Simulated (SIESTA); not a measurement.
## Ti2Mo3 in SIESTA: the effect of dispersion

Ti2Mo3, a slab with vacuum:

```
CELL_PARAMETERS angstrom
2.84799 0.00000 0.00000
-1.06465 2.64151 0.00000
0.00000 0.00000 23.50144
ATOMIC_POSITIONS crystal
Mo 0.00000 0.00000 0.31913
Ti 0.50000 0.50000 0.40956
Mo 0.00000 0.00000 0.50000
Ti 0.50000 0.50000 0.59044
Mo 0.00000 0.00000 0.68087
```

Alike in all runs:

* Program: SIESTA 5.4.2
* Task: single point
* Functional: PBE
* Potentials or basis: PseudoDojo 0.4 standard (PBE files)
* Basis: DZP (energy shift 0.003 Ry; two zetas on semicore shells)
* Grid cutoff: 800 Ry
* Energy shift: 0.003 Ry
* k mesh: 10 × 10 × 1
* Occupations: fermi-dirac, width 0.05 eV
* Spin: no spin polarisation

Task: One run gave: largest force 0.16 eV/Å. Which dispersion did it use?
A. D3
B. D4
C. none
D. D3(BJ)

Result: A.

| dispersion | largest force (eV/Å) |
| --- | --- |
| none | 0.19 |
| D3 | 0.16 |
| D3(BJ) | 0.23 |
| D4 | 0.18 |

Wall times with 5 atoms in the input: PBE+D3(BJ) single point, 3.7 min; PBE single point, 3.7 min; PBE+D4 single point, 3.7 min; PBE+D3 single point, 3.7 min. They ran on one thread of Arm Neoverse V2. This isn't a like-for-like benchmark. The hosts were shared with other jobs.
